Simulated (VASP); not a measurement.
# KH3O2 (P2_1/c) in VASP: a series of runs, part 2 of 2

VASP 6.6.1.

**3. Electric field gradients, r2SCAN**

The input, POSCAR:

```
KH3O2
1.0
    5.7809945045      0.0000000000      0.0000000000
    0.0000000000      5.6918400700      0.0000000000
   -2.6658253077      0.0000000000      7.4103903556
K H O
4 12 8
Direct
    0.6995991500      0.7550947700      0.4233878100
    0.3004008500      0.2550947700      0.0766121900
    0.3004008500      0.2449052300      0.5766121900
    0.6995991500      0.7449052300      0.9233878100
    0.9865465000      0.9754613300      0.2467663400
    0.0134535000      0.4754613300      0.2532336600
    0.0134535000      0.0245386700      0.7532336600
    0.9865465000      0.5245386700      0.7467663400
    0.2292479400      0.7106291300      0.1539156000
    0.7707520600      0.2106291300      0.3460844000
    0.7707520600      0.2893708700      0.8460844000
    0.2292479400      0.7893708700      0.6539156000
    0.2290378400      0.7030915800      0.4585281000
    0.2290378400      0.7969084200      0.9585281000
    0.7709621600      0.2969084200      0.5414719000
    0.7709621600      0.2030915800      0.0414719000
    0.6568839900      0.2438586300      0.9148308800
    0.9445029600      0.1415663500      0.2374014900
    0.9445029600      0.3584336500      0.7374014900
    0.0554970400      0.8584336500      0.7625985100
    0.3431160100      0.7561413700      0.0851691200
    0.6568839900      0.2561413700      0.4148308800
    0.3431160100      0.7438586300      0.5851691200
    0.0554970400      0.6415663500      0.2625985100
```

The input, INCAR.step1:

```
SYSTEM = KH3O2
ALGO     = Normal         ! electronic algorithm
EDIFF    = 1E-4           ! SCF threshold, eV
ENCUT    = 520            ! plane-wave cutoff, eV
GGA      = PE             ! functional
ISMEAR   = -1             ! smearing method
LASPH    = .TRUE.         ! aspherical terms in the spheres
LCHARG   = .FALSE.        ! write CHGCAR
LREAL    = Auto         
LWAVE    = .TRUE.         ! write WAVECAR
NBANDS   = 66             ! bands
NELM     = 60             ! most SCF steps
PREC     = Accurate       ! precision mode
SIGMA    = 0.02           ! smearing width, eV
```

The input, INCAR.step2:

```
SYSTEM = KH3O2
ALGO     = Normal         ! electronic algorithm
EDIFF    = 1E-8           ! SCF threshold, eV
ENCUT    = 520            ! plane-wave cutoff, eV
ISIF     = 2              ! what is computed and relaxed
ISMEAR   = -1             ! smearing method
ISTART   = 1            
LASPH    = .TRUE.         ! aspherical terms in the spheres
LCHARG   = .FALSE.        ! write CHGCAR
LEFG     = .TRUE.       
LMIXTAU  = .TRUE.       
LREAL    = Auto         
LWAVE    = .FALSE.        ! write WAVECAR
METAGGA  = R2SCAN         ! meta-GGA
NBANDS   = 66             ! bands
NELM     = 60             ! most SCF steps
PREC     = Accurate       ! precision mode
SIGMA    = 0.02           ! smearing width, eV
```

The input, KPOINTS:

```
k-points
0
G
  4 4 3
  0 0 0
```

Potentials or basis: VASP PAW PBE potentials, release 64 (K_sv, H, O).

Launch:

```
$ cat potpaw_PBE.64/K_sv/POTCAR potpaw_PBE.64/H/POTCAR potpaw_PBE.64/O/POTCAR > POTCAR
$ cp INCAR.step1 INCAR
$ mpirun -np 1 vasp_std > vasp.out
$ cp INCAR.step2 INCAR
$ mpirun -np 1 vasp_std > vasp.out
```

OUTCAR:

```text
SYSTEM = KH3O2
   EDIFF = 1E-8
   ENCUT = 520
   ISIF = 2
   ISMEAR = -1
   ISTART = 1
   LASPH = .TRUE.
   LREAL = Auto
   METAGGA = R2SCAN
   NELM = 60
   PREC = Accurate

 ion  position               nearest neighbor table
   1  0.700  0.755  0.423-  21 2.76  23 2.77  20 2.83  24 2.83  22 2.85  22 2.86
   2  0.300  0.255  0.077-  22 2.76  17 2.77  19 2.83  18 2.83  21 2.85  21 2.86
   3  0.300  0.245  0.577-  17 2.76  22 2.77  18 2.83  19 2.83  23 2.85  23 2.86
   4  0.700  0.745  0.923-  23 2.76  21 2.77  24 2.83  20 2.83  17 2.85  17 2.86
   5  0.987  0.975  0.247-  18 0.97
   6  0.013  0.475  0.253-  24 0.97
   7  0.013  0.025  0.753-  20 0.97
   8  0.987  0.525  0.747-  19 0.97
   9  0.229  0.711  0.154-  21 1.02
  10  0.771  0.211  0.346-  22 1.02
  11  0.771  0.289  0.846-  17 1.02
  12  0.229  0.789  0.654-  23 1.02
  13  0.229  0.703  0.459-  23 1.02
  14  0.229  0.797  0.959-  21 1.02
  15  0.771  0.297  0.541-  22 1.02
  16  0.771  0.203  0.041-  17 1.02
  17  0.657  0.244  0.915-  11 1.02  16 1.02   3 2.76   2 2.77   4 2.85   4 2.86
  18  0.945  0.142  0.237-   5 0.97   3 2.83   2 2.83
  19  0.945  0.358  0.737-   8 0.97   2 2.83   3 2.83
  20  0.055  0.858  0.763-   7 0.97   1 2.83   4 2.83
  21  0.343  0.756  0.085-   9 1.02  14 1.02   1 2.76   4 2.77   2 2.85   2 2.86
  22  0.657  0.256  0.415-  10 1.02  15 1.02   2 2.76   3 2.77   1 2.85   1 2.86
  23  0.343  0.744  0.585-  12 1.02  13 1.02   4 2.76   1 2.77   3 2.85   3 2.86
  24  0.055  0.642  0.263-   6 0.97   4 2.83   1 2.83

  LATTYP: Found a simple monoclinic cell.
 ALAT       =     5.7809945045
 B/A-ratio  =     0.9845780109
 C/A-ratio  =     1.3622760121
 COS(beta)  =    -0.3385041682

  Lattice vectors:

 A1 = (   5.7809945045,   0.0000000000,   0.0000000000)
 A2 = (   0.0000000000,   5.6918400700,   0.0000000000)
 A3 = (  -2.6658253077,   0.0000000000,   7.4103903556)

Analysis of symmetry for initial positions (statically):
=====================================================================
 Subroutine PRICEL returns:
 Original cell was already a primitive cell.

 Routine SETGRP: Setting up the symmetry group for a
 simple monoclinic supercell.

 Subroutine GETGRP returns: Found  4 space group operations
 (whereof  2 operations were pure point group operations)
 out of a pool of  4 trial point group operations.

The static configuration has the point symmetry S_2 .
 The point group associated with its full space group is C_2h.

Analysis of symmetry for dynamics (positions and initial velocities):
=====================================================================
 Subroutine PRICEL returns:
 Original cell was already a primitive cell.

 Routine SETGRP: Setting up the symmetry group for a
 simple monoclinic supercell.

 Subroutine GETGRP returns: Found  4 space group operations
 (whereof  2 operations were pure point group operations)
 out of a pool of  4 trial point group operations.

The dynamic configuration has the point symmetry S_2 .
 The point group associated with its full space group is C_2h.

 Subroutine INISYM returns: Found  4 space group operations
[... 169 lines left out ...]
  energy-cutoff  :      520.00
  volume of cell :      243.84
 maximum number of plane-waves:      6590
 NGX is ok and might be reduce to    48
   NGX = 21   NGY = 21   NGZ = 29

 number of electron      96.0000012 magnetization

 Free energy of the ion-electron system (eV)
  ---------------------------------------------------
  ext. energy  EPLUGINS =         0.00000000
  ---------------------------------------------------
  free energy    TOTEN  =      -144.63119617 eV

  energy without entropy =     -144.63119617  energy(sigma->0) =     -144.63119617

 E-fermi :  -1.0585     XC(G=0):  -9.1577

 val. band max:       -1.5562888811   @ k =   0.5000   0.0000   0.0000
 cond. band min:       3.6603973225   @ k =   0.0000   0.0000   0.0000
 fundamental gap:      5.2166862036
 Fermi energy:        -1.0584712615

 k-point     1 :       0.0000    0.0000    0.0000
  band No.  band energies     occupation
      1     -30.3347      2.00000
      2     -30.3059      2.00000
      3     -30.3052      2.00000
      4     -30.3014      2.00000
      5     -21.2483      2.00000
      6     -21.1316      2.00000
[... 1312 lines left out ...]
     59       8.1292      0.00000
     60       8.1292      0.00000
 [bands above 60 left out]

------------------------ aborting loop because EDIFF is reached ----------------------------------------

  FORCE on cell =-STRESS in cart. coord.  units (eV):
  Direction    XX          YY          ZZ          XY          YZ          ZX
  --------------------------------------------------------------------------------------
  -------------------------------------------------------------------------------------
  Total        0.0541755      0.0158127      0.0292985      0.0000000      0.0000000      0.0140142
  in kB        0.3559732      0.1039012      0.1925131      0.0000000      0.0000000      0.0920838
  external PRESSURE =       0.2174625 kB  Pullay stress =       0.0000000 kB

 VOLUME and BASIS-vectors are now :
 -----------------------------------------------------------------------------
  energy-cutoff  :      520.00
  volume of cell :      243.84
      direct lattice vectors                 reciprocal lattice vectors
     5.780994504  0.000000000  0.000000000     0.172980618  0.000000000  0.062228315
     0.000000000  5.691840070  0.000000000     0.000000000  0.175690109  0.000000000
    -2.665825308  0.000000000  7.410390356     0.000000000  0.000000000  0.134945658

 POSITION                                       TOTAL-FORCE (eV/Angst)
 -----------------------------------------------------------------------------------
      2.91570      4.29788      3.13747        -0.000486     -0.015190      0.009895
      1.53238      1.45196      0.56773         0.000486     -0.015190     -0.009895
      0.19947      1.39396      4.27292         0.000486      0.015190     -0.009895
      1.58279      4.23988      6.84266        -0.000486      0.015190      0.009895
      5.04538      5.55217      1.82863         0.014062     -0.022051      0.004765
     -0.59730      2.70625      1.87656        -0.014062     -0.022051     -0.004765
[... 16 lines left out ...]
      0.42359      4.23392      4.33633         0.020355      0.005538      0.013076
     -0.37921      3.65169      1.94596         0.006864      0.006094     -0.004532
 -----------------------------------------------------------------------------------
    total drift:                                0.000000      0.000000     -0.000000

  FREE ENERGIE OF THE ION-ELECTRON SYSTEM (eV)
  ---------------------------------------------------
  free  energy   TOTEN  =      -144.6311961730 eV

  energy  without entropy=     -144.6311961730  energy(sigma->0) =     -144.63119617

 Electric field gradients (V/A^2)
---------------------------------------------------------------------
 ion       V_xx      V_yy      V_zz      V_xy      V_xz      V_yz
---------------------------------------------------------------------
   1       3.242     1.649    -4.891     3.510     3.491    -6.157
   2       3.242     1.649    -4.891    -3.510     3.491     6.157
   3       3.242     1.649    -4.891     3.510     3.491    -6.157
   4       3.242     1.649    -4.891    -3.510     3.491     6.157
   5     -17.004    36.369   -19.364   -13.395     0.801    -4.304
   6     -17.004    36.369   -19.364    13.395     0.801     4.304
[... 16 lines left out ...]
  23      12.856   -82.006    69.150   -21.483   -22.983    51.862
  24     -52.384   104.827   -52.442    45.612    -0.010    14.823
---------------------------------------------------------------------

 Electric field gradients after diagonalization (V/A^2)
 (convention: |V_zz| > |V_xx| > |V_yy|)
----------------------------------------------------------------------
 ion       V_xx      V_yy      V_zz     asymmetry (V_yy - V_xx)/ V_zz
----------------------------------------------------------------------
   1       6.311     3.994   -10.305       0.225
   2       6.311     3.994   -10.305       0.225
   3       6.311     3.994   -10.305       0.225
   4       6.311     3.994   -10.305       0.225
   5     -20.256   -19.608    39.864       0.016
   6     -20.256   -19.608    39.864       0.016
[... 16 lines left out ...]
  23      95.098     4.726   -99.824       0.905
  24     -65.871   -52.431   118.302       0.114
----------------------------------------------------------------------

           NMR quadrupolar parameters

 Cq : quadrupolar parameter    Cq=e*Q*V_zz/h
 eta: asymmetry parameters     (V_yy - V_xx)/ V_zz
 Q  : nuclear electric quadrupole moment in mb (millibarn)
----------------------------------------------------------------------
 ion       Cq(MHz)       eta       Q (mb)
----------------------------------------------------------------------
   1      -0.025       0.225       1.000
   2      -0.025       0.225       1.000
   3      -0.025       0.225       1.000
   4      -0.025       0.225       1.000
   5       0.096       0.016       1.000
   6       0.096       0.016       1.000
[... 16 lines left out ...]
  23      -0.241       0.905       1.000
  24       0.286       0.114       1.000
----------------------------------------------------------------------
```

It took 19 min on 1 thread of Intel Xeon Platinum 8488C (Sapphire Rapids), shared host; peak memory 0.49 GiB.

What came out:

```yaml
Free_energy: -144.6312 eV
Pressure: 0.0 GPa
Largest_force: 0.027 eV/Å
Band_gap_on_the_k_mesh: 5.22 eV, indirect (least direct gap 5.25 eV)
```

Forces in eV/Å, atoms in the order of the input:
```
K    0.000 -0.015  0.010
K    0.000 -0.015 -0.010
K    0.000  0.015 -0.010
K    0.000  0.015  0.010
H    0.014 -0.022  0.005
H   -0.014 -0.022 -0.005
H   -0.014  0.022 -0.005
H    0.014  0.022  0.005
H   -0.014 -0.004  0.008
H    0.014 -0.004 -0.008
H    0.014  0.004 -0.008
H   -0.014  0.004  0.008
H   -0.007 -0.005 -0.017
H   -0.007  0.005 -0.017
H    0.007  0.005  0.017
H    0.007 -0.005  0.017
O   -0.020  0.006 -0.013
O   -0.007  0.006  0.005
O   -0.007 -0.006  0.005
O    0.007 -0.006 -0.005
O    0.020 -0.006  0.013
O   -0.020 -0.006 -0.013
O    0.020  0.006  0.013
O    0.007  0.006 -0.005
```

Electric field gradients, principal values (V/Å²):
```tsv
atom	Vxx	Vyy	Vzz
1 K	3.994	6.311	-10.305
2 K	3.994	6.311	-10.305
3 K	3.994	6.311	-10.305
4 K	3.994	6.311	-10.305
5 H	-19.608	-20.256	39.864
6 H	-19.608	-20.256	39.864
7 H	-19.608	-20.256	39.864
8 H	-19.608	-20.256	39.864
9 H	-9.353	-12.079	21.431
10 H	-9.353	-12.079	21.431
11 H	-9.353	-12.079	21.431
12 H	-9.353	-12.079	21.431
13 H	-9.139	-11.864	21.002
14 H	-9.139	-11.864	21.002
15 H	-9.139	-11.864	21.002
16 H	-9.139	-11.864	21.002
17 O	4.726	95.098	-99.824
18 O	-52.431	-65.871	118.302
19 O	-52.431	-65.871	118.302
20 O	-52.431	-65.871	118.302
21 O	4.726	95.098	-99.824
22 O	4.726	95.098	-99.824
23 O	4.726	95.098	-99.824
24 O	-52.431	-65.871	118.302
```

Caveat: the PAW data sets were made with another functional, which shifts forces and pressure a little; an odd mesh through Γ misses points on the zone boundary, where band edges often lie.

**4. Electric field gradients, LDA**

The input, INCAR:

```
SYSTEM = KH3O2
ALGO = Normal
EDIFF = 1E-8
ENCUT = 520
GGA = CA
ISIF = 2
ISMEAR = -1
LASPH = .TRUE.
LCHARG = .FALSE.
LEFG = .TRUE.
LREAL = Auto
LWAVE = .FALSE.
NBANDS = 66
NELM = 100
PREC = Accurate
SIGMA = 0.02
```

KPOINTS is that of step 3.

POSCAR is that of step 3.

Potentials or basis: VASP PAW LDA potentials, release 64 (K_sv, H, O).

Launch:

```
$ cat potpaw_LDA.64/K_sv/POTCAR potpaw_LDA.64/H/POTCAR potpaw_LDA.64/O/POTCAR > POTCAR
$ mpirun -np 1 vasp_std > vasp.out
```

OUTCAR:

```text
SYSTEM = KH3O2
   EDIFF = 1E-8
   ENCUT = 520
   GGA = CA
   ISIF = 2
   ISMEAR = -1
   LASPH = .TRUE.
   LREAL = Auto
   NELM = 100
   PREC = Accurate

 ion  position               nearest neighbor table
   1  0.700  0.755  0.423-  21 2.76  23 2.77  20 2.83  24 2.83  22 2.85  22 2.86
   2  0.300  0.255  0.077-  22 2.76  17 2.77  19 2.83  18 2.83  21 2.85  21 2.86
   3  0.300  0.245  0.577-  17 2.76  22 2.77  18 2.83  19 2.83  23 2.85  23 2.86
   4  0.700  0.745  0.923-  23 2.76  21 2.77  24 2.83  20 2.83  17 2.85  17 2.86
   5  0.987  0.975  0.247-  18 0.97
   6  0.013  0.475  0.253-  24 0.97
   7  0.013  0.025  0.753-  20 0.97
   8  0.987  0.525  0.747-  19 0.97
   9  0.229  0.711  0.154-  21 1.02
  10  0.771  0.211  0.346-  22 1.02
  11  0.771  0.289  0.846-  17 1.02
  12  0.229  0.789  0.654-  23 1.02
[... 1656 lines left out ...]

 Electric field gradients after diagonalization (V/A^2)
 (convention: |V_zz| > |V_xx| > |V_yy|)
----------------------------------------------------------------------
 ion       V_xx      V_yy      V_zz     asymmetry (V_yy - V_xx)/ V_zz
----------------------------------------------------------------------
   1       6.679     4.075   -10.754       0.242
   2       6.679     4.075   -10.754       0.242
   3       6.679     4.075   -10.754       0.242
   4       6.679     4.075   -10.754       0.242
   5     -20.596   -19.978    40.573       0.015
   6     -20.596   -19.978    40.573       0.015
[... 16 lines left out ...]
  23      85.932     2.681   -88.613       0.939
  24     -59.575   -46.665   106.240       0.122
----------------------------------------------------------------------

           NMR quadrupolar parameters

 Cq : quadrupolar parameter    Cq=e*Q*V_zz/h
 eta: asymmetry parameters     (V_yy - V_xx)/ V_zz
 Q  : nuclear electric quadrupole moment in mb (millibarn)
----------------------------------------------------------------------
 ion       Cq(MHz)       eta       Q (mb)
----------------------------------------------------------------------
   1      -0.026       0.242       1.000
   2      -0.026       0.242       1.000
   3      -0.026       0.242       1.000
   4      -0.026       0.242       1.000
   5       0.098       0.015       1.000
   6       0.098       0.015       1.000
[... 16 lines left out ...]
  23      -0.214       0.939       1.000
  24       0.257       0.122       1.000
----------------------------------------------------------------------
```

OSZICAR:

```text
N       E                     dE             d eps       ncg     rms          rms(c)
DAV:   1     0.741528823662E+03    0.74153E+03   -0.47742E+04  2772   0.137E+03
DAV:   2    -0.696825768180E+02   -0.81121E+03   -0.77674E+03  3328   0.391E+02
DAV:   3    -0.135125746276E+03   -0.65443E+02   -0.65007E+02  3800   0.104E+02
DAV:   4    -0.137070288241E+03   -0.19445E+01   -0.19388E+01  4112   0.191E+01
DAV:   5    -0.137168109798E+03   -0.97822E-01   -0.97777E-01  4232   0.284E+00    0.212E+01
DAV:   6    -0.123856276031E+03    0.13312E+02   -0.46567E+01  3648   0.274E+01    0.848E+00
DAV:   7    -0.123633620027E+03    0.22266E+00   -0.34963E+00  3784   0.658E+00    0.674E+00
DAV:   8    -0.123402168092E+03    0.23145E+00   -0.11451E+00  3422   0.415E+00    0.141E+00
DAV:   9    -0.123354225738E+03    0.47942E-01   -0.27117E-01  3512   0.182E+00    0.344E-01
DAV:  10    -0.123357898049E+03   -0.36723E-02   -0.33117E-02  4112   0.585E-01    0.166E-01
DAV:  11    -0.123357966642E+03   -0.68594E-04   -0.85741E-04  3872   0.116E-01    0.118E-01
DAV:  12    -0.123358074560E+03   -0.10792E-03   -0.15832E-04  3264   0.587E-02    0.402E-02
DAV:  13    -0.123358050251E+03    0.24310E-04   -0.70285E-05  3480   0.307E-02    0.100E-02
DAV:  14    -0.123358051172E+03   -0.92113E-06   -0.86654E-06  3632   0.113E-02    0.496E-03
DAV:  15    -0.123358051204E+03   -0.32033E-07   -0.83270E-07  3872   0.379E-03    0.169E-03
DAV:  16    -0.123358051217E+03   -0.13006E-07   -0.23763E-07  3464   0.188E-03    0.818E-04
DAV:  17    -0.123358051213E+03    0.39772E-08   -0.44803E-08  2808   0.824E-04
   1 F= -.12335805E+03 E0= -.12335805E+03  d E =-.114395E-12
```

It took 6.2 min on 1 thread of Intel Xeon Platinum 8488C (Sapphire Rapids), shared host; peak memory 0.38 GiB.

What came out:

- Free energy: -123.3581 eV
- Pressure: -1.1 GPa
- Largest force: 0.943 eV/Å
- Band gap on the k mesh: 4.37 eV, indirect (least direct gap 4.40 eV)

Forces in eV/Å, atoms in the order of the input:
```
K   -0.035 -0.008 -0.006
K    0.035 -0.008  0.006
K    0.035  0.008  0.006
K   -0.035  0.008 -0.006
H    0.201 -0.810  0.066
H   -0.201 -0.810 -0.066
H   -0.201  0.810 -0.066
H    0.201  0.810  0.066
H   -0.575 -0.191  0.403
H    0.575 -0.191 -0.403
H    0.575  0.191 -0.403
H   -0.575  0.191  0.403
H   -0.182 -0.171 -0.676
H   -0.182  0.171 -0.676
H    0.182  0.171  0.676
H    0.182 -0.171  0.676
O   -0.655 -0.015 -0.236
O   -0.256  0.904 -0.084
O   -0.256 -0.904 -0.084
O    0.256 -0.904  0.084
O    0.655  0.015  0.236
O   -0.655  0.015 -0.236
O    0.655 -0.015  0.236
O    0.256  0.904  0.084
```

Levels at points of the mesh, in eV from the valence-band top:
```
           k point  band 46  band 47  band 48  band 49  band 50  band 51
(0.00, 0.00, 0.00)    -0.19    -0.17    -0.03     4.37     7.23     7.27
(0.50, 0.00, 0.00)    -0.23    -0.18     0.00     5.95     6.70     6.98
(0.00, 0.50, 0.00)    -0.31    -0.23    -0.23     6.19     6.19     7.62
(0.50, 0.50, 0.00)    -0.33    -0.22    -0.22     7.19     7.19     7.46
```

Electric field gradients, principal values (V/Å²):
```tsv
atom	Vxx	Vyy	Vzz
1 K	4.075	6.679	-10.754
2 K	4.075	6.679	-10.754
3 K	4.075	6.679	-10.754
4 K	4.075	6.679	-10.754
5 H	-19.978	-20.596	40.573
6 H	-19.978	-20.596	40.573
7 H	-19.978	-20.596	40.573
8 H	-19.978	-20.596	40.573
9 H	-10.397	-12.914	23.311
10 H	-10.397	-12.914	23.311
11 H	-10.397	-12.914	23.311
12 H	-10.397	-12.914	23.311
13 H	-10.194	-12.708	22.902
14 H	-10.194	-12.708	22.902
15 H	-10.194	-12.708	22.902
16 H	-10.194	-12.708	22.902
17 O	2.681	85.932	-88.613
18 O	-46.665	-59.575	106.240
19 O	-46.665	-59.575	106.240
20 O	-46.665	-59.575	106.240
21 O	2.681	85.932	-88.613
22 O	2.681	85.932	-88.613
23 O	2.681	85.932	-88.613
24 O	-46.665	-59.575	106.240
```

Caveat: an odd mesh through Γ misses points on the zone boundary, where band edges often lie.

**5. Summary**

```tsv
level	potentials or basis	gap on the mesh (eV)	pressure (GPa)	largest force (eV/Å)
PBE	VASP PAW PBE potentials, release 64 (K_sv, H, O)	4.66	2.9	0.46
r2SCAN	VASP PAW PBE potentials, release 64 (K_sv, H, O)	5.22	0.0	0.03
LDA	VASP PAW LDA potentials, release 64 (K_sv, H, O)	4.37	-1.1	0.94
```

Alike in all rows: task electric field gradients; no spin polarisation; cell as given; k mesh 4 × 4 × 3; cutoff (eV) 520; smearing fermi-dirac 0.02 eV.

Caveats: an odd mesh through Γ misses points on the zone boundary, where band edges often lie; the PAW data sets were made with another functional, which shifts forces and pressure a little (some runs).

Total energies depend on the potentials used, so only differences within one code and one set of settings carry meaning.
